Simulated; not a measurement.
# NbN: a slab and its surfaces, (100), 2 layers

Aim: cut a slab of NbN (100), 2 layers from the relaxed bulk, relax it, and get surface energy and work function. The runs shown use PAW. Its runs: bulk cell relaxed (PAW); bulk in the slab's orientation (PAW); the reference run (PAW); atoms relaxed (PAW).

Computed with an electronic-structure code (DFT, PBE, PAW with the program's default frozen-core files, scalar-relativistic, unless a step's input says otherwise).

**Experimental background.**

Cubic niobium nitride is a superconductor whose nitrogen content varies, which affects both its lattice parameter and its transition temperature.

X-ray diffraction on polycrystalline films sputtered at $300\,^{\circ}\mathrm{C}$ gives $a = 4.42$ Å on silicon, $4.44$ Å on MgO and $4.46$ Å on steel [2]. The films were deposited on all substrates simultaneously [2], so the spread may owe more to stress than to composition. An epitaxial (111) film grown on GaN by molecular beam epitaxy has $a \approx 4.34$ Å [3]. The usual bulk value is roughly $4.4$ Å; the films on steel and GaN lie furthest from it, on opposite sides, and are poor references for the unstrained crystal.

The highest $T_\mathrm{c}$ in a series of magnetron-sputtered films, grown with varied power and nitrogen flow, is $15.5$ K, taken at zero resistance in a film about $300$ nm thick [4]. An experimental value quoted from earlier work is $14.94$ K [1]. A $2.9$ nm film on GaN has its resistive transition at $12.8$ K [3]; such thinness commonly lowers $T_\mathrm{c}$.

Raman spectra of zone-annealed single crystals show a low-frequency acoustic peak at $182$ cm$^{-1}$ at ambient pressure [1]. At $30$ GPa, in a diamond-anvil cell without a pressure medium, this peak lies at $186$ cm$^{-1}$ and the high-frequency optical peak at $572$ cm$^{-1}$ [1]. First-order Raman scattering is forbidden in ideal rock salt, so these peaks, probably activated by defects, are better compared with a phonon density of states than with zone-centre frequencies.

Sources

[1] "Pressure-induced phonon frequency shifts in transition-metal nitrides" (2004, arXiv:cond-mat/0401163)
[2] "Transition metal nitride thin films deposited at CMOS compatible temperatures for tunable optoelectronic and plasmonic devices" (2020, arXiv:2005.05185)
[3] "Momentum-resolved electronic band structure and offsets in an epitaxial NbN/GaN superconductor/semiconductor heterojunction" (2021, arXiv:2103.07021)
[4] "Anodization-based process for the fabrication of all niobium nitride Josephson junction structures" (2017, doi:10.3762/bjnano.8.58)

This is context; the session makes no direct comparison.

## (1) The starting structure

Symmetry: Fm-3m, No. 225, cubic system. The conventional cell has a = 4.309 Å, b = 4.309 Å, c = 4.309 Å, α = 90.00°, β = 90.00°, γ = 90.00°. Nb (site symmetry m-3m) is surrounded by 6 N at 2.15 Å. N (site symmetry m-3m) has 6 Nb at 2.15 Å as nearest neighbours.

Coordinates:

```cif
data_structure
_symmetry_space_group_name_H-M 'P 1'
_symmetry_Int_Tables_number 1
_cell_length_a 3.0468
_cell_length_b 3.0468
_cell_length_c 3.0468
_cell_angle_alpha 60.000
_cell_angle_beta 60.000
_cell_angle_gamma 60.000
_cell_volume 20.00
loop_
_atom_site_label
_atom_site_type_symbol
_atom_site_fract_x
_atom_site_fract_y
_atom_site_fract_z
_atom_site_occupancy
Nb1 Nb 0.00000 0.00000 0.00000 1
N1 N 0.50000 0.50000 0.50000 1
```

Atoms are numbered in the order of the input: Nb1, N2.

## (2) Bulk cell relaxed, PAW

input.yaml

```yaml
crystal:
  lattice:
    - [0.0, 2.15443469, 2.15443469]
    - [2.15443469, 0.0, 2.15443469]
    - [2.15443469, 2.15443469, 0.0]
  atoms:
    - { symbol: Nb, position: [0.0, 0.0, 0.0] }
    - { symbol: "N", position: [0.5, 0.5, 0.5] }
kpoints:
  mp_grid: { grid: [17, 17, 17] }
scf:
  occupations: { method: fermi_dirac, width: 0.1 }
hamiltonian:
  xc: pbe
  pseudopotentials: { kind: paw }
output:
  forces: true
  stress: true
relax:
  f_tol: 0.005
  max_steps: 40
  cell: {}
```

The run is started by

```console
$ dft run input.yaml --threads 1 --pin off --max-ram 3584MiB --backend cpu --events-out ev --progress --plain --runs-dir out
```

Standard output, shortened:

```text
[...]
Pseudopotentials: kind: paw
Pseudopotential: Nb, paw, valence charge 13, recommended cutoff 420 eV (normal)
Pseudopotential: N, paw, valence charge 5, recommended cutoff 420 eV (normal)
Functional definition: PBE
[...]
Crystal: 2 atoms, lattice volume = 20.000 Å³
Basis set: ecut = 420 eV, 387 PW (Γ), exchange–correlation on 48×48×48 points (8 copies of the dense FFT grid, shifted against one another)
Bands: 13, of which v1, the nominal top of the filled ones, is band 9 counted from 1 (8 counted from 0)
Symmetry: 48 space group operations
Space group: Fm-3m (ITA 225), of the structure as read, at distance tolerance 2.7e-5 Å
k-points: 165 of 4913
[...]
SCF iter   1: F=—  HF=-4938.094097 eV  |F-HF|=—  |Δ(HF+E_count)|=         —  Δρ=2.06e-3  dr2=3.64e-4  ethr=1.77e-3  ⟨swp⟩=5.1  Hψ=25276  notcnv=0  defer=11
[...]
relax step   1: F+E_penalty+E_count = -4938.09416966 eV  Δ(F+E_penalty+E_count) = +0.000e0 eV  max|allowed force component| = 7.100e-30 eV/Å  Δτ_max = 0.0000 Å  P = +28.251 GPa  Ω = 20.000 Å³  (6 SCF iters, dr2 threshold 1.00e-7 eV, accepted)
[...]
relax step   3: F+E_penalty+E_count = -4938.22063695 eV  Δ(F+E_penalty+E_count) = -6.028e-3 eV  max|allowed force component| = 8.217e-31 eV/Å  Δτ_max = 0.0000 Å  P = -0.587 GPa  Ω = 21.629 Å³  energy of the carried Pulay correction = -4.426e-3 eV  (6 SCF iters, dr2 threshold 2.00e-7 eV, accepted)
[...]
relax step   4: F+E_penalty+E_count = -4938.22082006 eV  Δ(F+E_penalty+E_count) = -1.831e-4 eV  max|allowed force component| = 2.445e-29 eV/Å  Δτ_max = 0.0000 Å  P = +0.015 GPa  Ω = 21.587 Å³  energy of the carried Pulay correction = -4.318e-3 eV  (6 SCF iters, dr2 threshold 2.00e-7 eV, accepted)
[...]
SCF iter   1: F=—  HF=-4938.227055 eV  |F-HF|=—  |Δ(HF+E_count)|=         —  Δρ=5.17e-4  dr2=1.07e-5  ethr=1.80e-7  ⟨swp⟩=3.0  Hψ=20227  notcnv=0
```

## (3) The log goes on: bulk cell relaxed

Output, continued, shortened:

```text
[...]
SCF iter   2: F=—  HF=-4938.227062 eV  |F-HF|=—  |Δ(HF+E_count)|=   7.54e-6  Δρ=2.42e-4  dr2=1.75e-6  ethr=5.95e-8  ⟨swp⟩=2.2  Hψ=3497  notcnv=0
[...]
relax step   5: F+E_penalty+E_count = -4938.22706740 eV  Δ(F+E_penalty+E_count) = -6.247e-3 eV  max|allowed force component| = 2.472e-29 eV/Å  Δτ_max = 0.0000 Å  P = +0.421 GPa  Ω = 21.587 Å³  stress off target by 4.21e-1 GPa  SCF on the basis re-selected at this cell (its energy is not [...]
relax step   6: F+E_penalty+E_count = -4938.22702965 eV  Δ(F+E_penalty+E_count) = +3.775e-5 eV  max|allowed force component| = 4.372e-30 eV/Å  Δτ_max = 0.0000 Å  P = +0.006 GPa  Ω = 21.616 Å³  energy of the carried Pulay correction = -7.646e-5 eV  (6 SCF iters, dr2 threshold 2.00e-7 eV, accepted)
[...]
Fermi energy:    20.144938 eV
[...]
--- Forces (eV/Å), atoms counted from 1 ---
  atom   1  Nb    -0.00000000     0.00000000     0.00000000
  atom   2  N      0.00000000    -0.00000000    -0.00000000
[...]
--- Stress (GPa, compression-positive) ---
        0.008420      -0.000000      -0.000000
       -0.000000       0.008420      -0.000000
       -0.000000      -0.000000       0.008420
  P = ⅓ Tr σ = 0.0084 GPa (0.084 kbar)
--- Relaxed structure (5 steps of the walk, 5 accepted, 2 SCFs on fresh bases) ---
  F+E_penalty+E_count = -4938.22709649 eV   max|allowed force component| = 4.273e-30 eV/Å   (the final SCF, on the basis selected at the relaxed cell)
  cell:  # Å, volume = 21.6162 Å³
    - [-5.254556335319402e-35, 2.21097133337723, 2.21097133337723]
    - [2.21097133337723, -1.5302043743649987e-33, 2.21097133337723]
    - [2.21097133337723, 2.21097133337723, -3.566760423026913e-34]
  atoms:
    - { symbol: Nb, position: [-2.2814029754773384e-35, 2.5607584418623425e-35, 2.8401139082473875e-35] }
    - { symbol: N, position: [0.5, 0.5, 0.5] }
```

Wall time 18 s (1 thread of AMD EPYC 7R43 (Zen 3), shared host); peak memory 0.45 GiB.

Relaxation path:

| step | energy from step 1 (eV/cell) | largest force component (eV/Å) | pressure (GPa) | volume (Å³) |
| --- | --- | --- | --- | --- |
| 1 | 0.0000 | 0.0000 | 28.25 | 20.00 |
| 2 | -0.1204 | 0.0000 | -4.84 | 21.93 |
| 3 | -0.1265 | 0.0000 | -0.59 | 21.63 |
| 4 | -0.1266 | 0.0000 | 0.02 | 21.59 |
| 5 | -0.1329 | 0.0000 | 0.42 | 21.59 |
| 6 | -0.1329 | 0.0000 | 0.01 | 21.62 |
| 7 | -0.1329 | 0.0000 | 0.01 | 21.62 |

Step 1 is the start. Steps 5, 7 repeat the geometry before on a plane-wave basis chosen anew for that cell, so the energy can jump there without any move; the table keeps such jumps.

| input's cell | before | after | change |
| --- | --- | --- | --- |
| a (Å) | 3.047 | 3.127 | +2.6 % |
| b (Å) | 3.047 | 3.127 | +2.6 % |
| c (Å) | 3.047 | 3.127 | +2.6 % |
| volume (Å³/atom) | 10.00 | 10.81 | +8.1 % |

## (4) Bulk in the slab's orientation, PAW

input.yaml

```yaml
crystal:
  lattice:
    - [2.2109713334, 2.2109713334, 0.0]
    - [-2.2109713334, 2.2109713334, 0.0]
    - [0.0, 0.0, 4.4219426668]
  atoms:
    - { symbol: Nb, position: [0.0, 0.0, 0.0] }
    - { symbol: Nb, position: [0.5, 0.5, 0.5] }
    - { symbol: "N", position: [0.5, 0.5, 0.0] }
    - { symbol: "N", position: [0.0, 0.0, 0.5] }
kpoints:
  mp_grid: { grid: [13, 13, 9] }
scf:
  occupations: { method: fermi_dirac, width: 0.1 }
hamiltonian:
  xc: pbe
  pseudopotentials: { kind: paw }
output:
  forces: true
  stress: true
  eigenvalues: true
```

The run is started by

```console
$ dft run input.yaml --threads 1 --pin off --max-ram 3584MiB --backend cpu --events-out ev --progress --plain --runs-dir out
```

Standard output, shortened:

```text
[...]
Pseudopotentials: kind: paw
Pseudopotential: Nb, paw, valence charge 13, recommended cutoff 420 eV (normal)
Pseudopotential: N, paw, valence charge 5, recommended cutoff 420 eV (normal)
Functional definition: PBE
[...]
Crystal: 4 atoms, lattice volume = 43.232 Å³
Basis set: ecut = 420 eV, 855 PW (Γ), exchange–correlation on 48×48×60 points (8 copies of the dense FFT grid, shifted against one another)
Bands: 22, of which v1, the nominal top of the filled ones, is band 18 counted from 1 (17 counted from 0)
Symmetry: 32 space group operations
Space group: Fm-3m (ITA 225), of the structure as read, at distance tolerance 3.5e-5 Å
k-points: 140 of 1521
[...]
SCF iter   1: F=—  HF=-9876.457399 eV  |F-HF|=—  |Δ(HF+E_count)|=         —  Δρ=1.95e-3  dr2=6.61e-4  ethr=1.77e-3  ⟨swp⟩=5.0  Hψ=29217  notcnv=0
[...]
SCF iter   6: F=-9876.457568 eV  HF=-9876.457568 eV  |F-HF|=6.62e-10  |Δ(HF+E_count)|=   1.97e-8  Δρ=2.05e-6  dr2=9.30e-10  ethr=7.75e-11  ⟨swp⟩=1.9  Hψ=10782  notcnv=0
[...]
SCF converged after 6 iterations
Free energy (F): -9876.457568 eV
[...]
E sigma→0 (E₀):  -9876.427672 eV
Entropy (-TS):   -0.059792 eV (-14.948 meV/atom)
Fermi energy:    20.145356 eV
[...]
--- Forces (eV/Å), atoms counted from 1 ---
  atom   1  Nb     0.00000000    -0.00000000    -0.00000000
  atom   2  Nb    -0.00000000     0.00000000    -0.00000000
  atom   3  N     -0.00000000    -0.00000000     0.00000000
  atom   4  N      0.00000000    -0.00000000     0.00000000
[...]
--- Stress (GPa, compression-positive) ---
       -0.264613       0.000000       0.000000
        0.000000      -0.264613       0.000000
        0.000000       0.000000       0.433582
  P = ⅓ Tr σ = -0.0319 GPa (-0.319 kbar)
--- Band table (eV; the first three rows and the last of 140) ---
[... band rows left out ...]
[...]
```

It took 7.7 s on 1 thread of AMD EPYC 7R43 (Zen 3), shared host; peak memory 0.43 GiB.

Read from it: pressure -0.03 GPa; no gap.

## (5) The slab

The slab cell holds 4 atoms: a = 3.127 Å, b = 3.127 Å, c = 18.211 Å, α = 90.00°, β = 90.00°, γ = 90.00°.

## (6) Slab as cut, PAW

input.yaml

```yaml
crystal:
  lattice:
    - [3.1267856457, 0.0, 0.0]
    - [0.0, 3.1267856457, 0.0]
    - [0.0, 0.0, 18.211]
  atoms:
    - { symbol: Nb, position: [0.0, 0.0, 0.4392957187] }
    - { symbol: "N", position: [0.5, 0.5, 0.4392957187] }
    - { symbol: Nb, position: [0.5, 0.5, 0.5607042813] }
    - { symbol: "N", position: [0.0, 0.0, 0.5607042813] }
kpoints:
  mp_grid: { grid: [13, 13, 1] }
scf:
  occupations: { method: fermi_dirac, width: 0.1 }
hamiltonian:
  xc: pbe
  pseudopotentials: { kind: paw }
output:
  forces: true
  stress: true
  eigenvalues: true
  populations: true
efield:
  axis: 3
  amplitude: 0
  dipole_correction: true
```

The run is started by

```console
$ dft run input.yaml --threads 1 --pin off --max-ram 3584MiB --backend cpu --events-out ev --progress --plain --runs-dir out
```

Standard output, shortened:

```text
[...]
Pseudopotentials: kind: paw
Pseudopotential: Nb, paw, valence charge 13, recommended cutoff 420 eV (normal)
Pseudopotential: N, paw, valence charge 5, recommended cutoff 420 eV (normal)
Functional definition: PBE
[...]
Crystal: 4 atoms, lattice volume = 178.045 Å³
Basis set: ecut = 420 eV, 3501 PW (Γ), exchange–correlation on 48×48×250 points (8 copies of the dense FFT grid, shifted against one another)
Bands: 22, of which v1, the nominal top of the filled ones, is band 18 counted from 1 (17 counted from 0)
Symmetry: 8 space group operations
k-points: 28 of 169
[...]
SCF iter   1: F=—  HF=-9874.854794 eV  |F-HF|=—  |Δ(HF+E_count)|=         —  Δρ=4.97e-3  dr2=6.12e-2  ethr=1.77e-3  p=-0.000 e·Å  D=-2.18e-14 V/Å  ΔV_dip=0.00 eV  dr2_dipole=1.35e-7  V_vac-E_F(+/−)=3.37/3.37 eV  ⟨swp⟩=7.3  Hψ=7073  notcnv=0
[...]
Dipole field:    D = 0.000000 V/Å  (p = 0.000000 e·Å, saw-weighted, corrected)
Work function:   Φ+ = 3.6173 eV   Φ− = 3.6173 eV
Levels:          The Fermi level and band energies are counted from a zero that moves with the ramp; work functions are not
[...]
--- Forces (eV/Å), atoms counted from 1 ---
  atom   1  Nb     0.00000000     0.00000000     2.38437610
  atom   2  N     -0.00000000     0.00000000    -0.67844453
  atom   3  Nb     0.00000000     0.00000000    -2.38437614
  atom   4  N     -0.00000000     0.00000000     0.67844397
[...]
--- Stress (GPa, compression-positive) ---
       -6.214713       0.000000       0.000000
        0.000000      -6.214713       0.000000
        0.000000       0.000000      -3.394779
  P = ⅓ Tr σ = -5.2747 GPa (-52.747 kbar)
--- Band table (eV; the first three rows and the last of 28) ---
[... band rows left out ...]
[...]
--- Löwdin populations: 4 sites ---
  site symbol       q [e]
     0     Nb     12.2687
     1      N      5.6485
     2     Nb     12.2687
     3      N      5.6485
  spilling = 0.004598 (of n_electrons = 36.000000)
```

It took 14 s on 1 thread of AMD EPYC 7R43 (Zen 3), shared host; peak memory 0.49 GiB.

Read from it: no gap; largest force 2.384 eV/Å; work function 3.62 eV.

## (7) Atoms relaxed, PAW

Changes to input.yaml since step 6:

```diff
@@ -21,3 +21,9 @@
   eigenvalues: true
-  populations: true
+  write_density: true
+  write_potential: true
+  elf: true
+  volumetric_format: npy
+relax:
+  f_tol: 0.01
+  max_steps: 40
 efield:
```

The run is started by

```console
$ dft run input.yaml --threads 1 --pin off --max-ram 3584MiB --backend cpu --events-out ev --progress --plain --runs-dir out
```

Standard output, shortened:

```text
Warning: output.stress: scf.convergence.dr2_threshold = 1e-7 eV (the SCF's general default) is looser than the 4e-10 eV advised for a printed stress (1e-10 eV for each atom of the cell: 4). What an SCF threshold leaves in a stress goes as its square root, and in the free energy as the [...]
Pseudopotentials: kind: paw
Pseudopotential: Nb, paw, valence charge 13, recommended cutoff 420 eV (normal)
Pseudopotential: N, paw, valence charge 5, recommended cutoff 420 eV (normal)
Functional definition: PBE
[...]
Crystal: 4 atoms, lattice volume = 178.045 Å³
Basis set: ecut = 420 eV, 3501 PW (Γ), exchange–correlation on 48×48×250 points (8 copies of the dense FFT grid, shifted against one another)
Bands: 22, of which v1, the nominal top of the filled ones, is band 18 counted from 1 (17 counted from 0)
Symmetry: 8 space group operations
k-points: 28 of 169
[...]
SCF iter   1: F=—  HF=-9874.854794 eV  |F-HF|=—  |Δ(HF+E_count)|=         —  Δρ=4.97e-3  dr2=6.12e-2  ethr=1.77e-3  p=-0.000 e·Å  D=-2.18e-14 V/Å  ΔV_dip=0.00 eV  dr2_dipole=1.35e-7  V_vac-E_F(+/−)=3.37/3.37 eV  ⟨swp⟩=7.3  Hψ=7073  notcnv=0
[...]
relax step   1: F+E_penalty+E_count = -9874.84946871 eV  Δ(F+E_penalty+E_count) = +0.000e0 eV  max|allowed force component| = 2.384e0 eV/Å  Δτ_max = 0.0000 Å  (6 SCF iters, dr2 threshold 2.50e-6 eV, accepted)
[...]
relax step   2: F+E_penalty+E_count = -9875.23976138 eV  Δ(F+E_penalty+E_count) = -3.903e-1 eV  max|allowed force component| = 1.434e0 eV/Å  Δτ_max = 0.1956 Å  (6 SCF iters, dr2 threshold 1.00e-4 eV, accepted)
[...]
relax step   3: F+E_penalty+E_count = -9875.31351474 eV  Δ(F+E_penalty+E_count) = -7.375e-2 eV  max|allowed force component| = 1.546e-1 eV/Å  Δτ_max = 0.0582 Å  (5 SCF iters, dr2 threshold 1.00e-4 eV, accepted)
SCF iter   1: F=—  HF=-9875.315803 eV  |F-HF|=—  |Δ(HF+E_count)|=         —  Δρ=6.21e-4  dr2=9.44e-4  ethr=1.48e-5  p=-0.000 e·Å  D=-2.25e-7 V/Å  ΔV_dip=0.00 eV  dr2_dipole=8.62e-13  V_vac-E_F(+/−)=3.20/3.20 eV  ⟨swp⟩=2.2  Hψ=1687  notcnv=0
[...]
```

## (8) The log goes on: atoms relaxed, PAW files

The log, continued, shortened:

```text
SCF iter   2: F=—  HF=-9875.315614 eV  |F-HF|=—  |Δ(HF+E_count)|=   1.89e-4  Δρ=4.27e-4  dr2=4.52e-4  ethr=2.62e-6  p=0.000 e·Å  D=4.20e-7 V/Å  ΔV_dip=-0.00 eV  dr2_dipole=4.17e-13  V_vac-E_F(+/−)=3.21/3.21 eV  ⟨swp⟩=2.8  Hψ=1401  notcnv=0
[...]
relax step   4: F+E_penalty+E_count = -9875.31550944 eV  Δ(F+E_penalty+E_count) = -1.995e-3 eV  max|allowed force component| = 4.143e-2 eV/Å  Δτ_max = 0.0101 Å  (5 SCF iters, dr2 threshold 1.49e-6 eV, accepted)
[...]
relax step   5: F+E_penalty+E_count = -9875.31575315 eV  Δ(F+E_penalty+E_count) = -2.437e-4 eV  max|allowed force component| = 1.665e-3 eV/Å  Δτ_max = 0.0042 Å  (5 SCF iters, dr2 threshold 1.07e-7 eV, accepted)
[...]
relax step   6: F+E_penalty+E_count = -9875.31575316 eV  Δ(F+E_penalty+E_count) = -7.658e-9 eV  max|allowed force component| = 1.626e-3 eV/Å  Δτ_max = 0.0000 Å  (2 SCF iters, accepted)
[...]
WARN: The output density's exchange-correlation potential varies sharply where the density is thin. Do not read a vacuum level from v_tot or v_xc, or from such a field of the output density. On a cell that repeats whose density bears no net charge and no dipole along the vacuum's axis use [...]
Levels:          The Fermi level and band energies are counted from a zero that moves with the ramp; work functions are not
[...]
--- Forces (eV/Å), atoms counted from 1 ---
  atom   1  Nb     0.00000000     0.00000000     0.00162576
  atom   2  N      0.00000000     0.00000000     0.00051917
  atom   3  Nb    -0.00000000     0.00000000    -0.00162494
  atom   4  N     -0.00000000     0.00000000    -0.00052007
[...]
--- Stress (GPa, compression-positive) ---
       -5.960214       0.000000       0.000000
        0.000000      -5.960214       0.000000
        0.000000       0.000000      -0.004168
  P = ⅓ Tr σ = -3.9749 GPa (-39.749 kbar)
--- Band table (eV; the first three rows and the last of 28) ---
[... band rows left out ...]
[...]
--- Relaxed structure (6 steps of the walk, 6 accepted, 0 SCFs on fresh bases) ---
  F+E_penalty+E_count = -9875.31575316 eV   max|allowed force component| = 1.626e-3 eV/Å
  atoms:
    - { symbol: Nb, position: [7.518867514559841e-37, 0.0, 0.4469508577772548] }
    - { symbol: N, position: [0.5, 0.5, 0.43357674213859293] }
    - { symbol: Nb, position: [0.5, 0.5, 0.5530491408321032] }
    - { symbol: N, position: [1.8346036735526012e-36, 0.0, 0.5664232592520493] }
```

Run time: 67 s. Hardware: 1 thread of AMD EPYC 7R43 (Zen 3), shared host; peak memory 0.47 GiB.

Step by step:

| step | energy from step 1 (eV/cell) | largest force component (eV/Å) |
| --- | --- | --- |
| 1 | 0.0000 | 2.3835 |
| 2 | -0.3903 | 1.4342 |
| 3 | -0.4640 | 0.1546 |
| 4 | -0.4660 | 0.0414 |
| 5 | -0.4663 | 0.0017 |
| 6 | -0.4663 | 0.0016 |

Step 1 is the start. Step 6 solves the same geometry again.

The largest move, 0.14 Å, is shared by several atoms, Nb3 among them.

Result: no gap; work function 3.21 eV.

## (9) All runs together

| run | surface energy (J/m²) | work function (eV; upper / lower face where they differ) | gap (eV) | largest force (eV/Å) | time |
| --- | --- | --- | --- | --- | --- |
| Slab as cut, PAW | 1.318 | 3.62 | none | 2.384 | 14 s |
| Atoms relaxed, PAW | 0.936 | 3.21 | none | 0.002 | 67 s |

Surface energy: (F of the slab less that of as many bulk atoms) over twice the area, the bulk computed in the slab's orientation.

## (10) Summary of results

```
                     quantity      value
surface energy (PAW, relaxed)  0.94 J/m²
 work function (PAW, relaxed)    3.21 eV
```

What this shows: By PAW the surface costs 1.32 J/m² as cut and 0.94 J/m² relaxed. Thickness wasn't converged, and no reconstruction was sought.
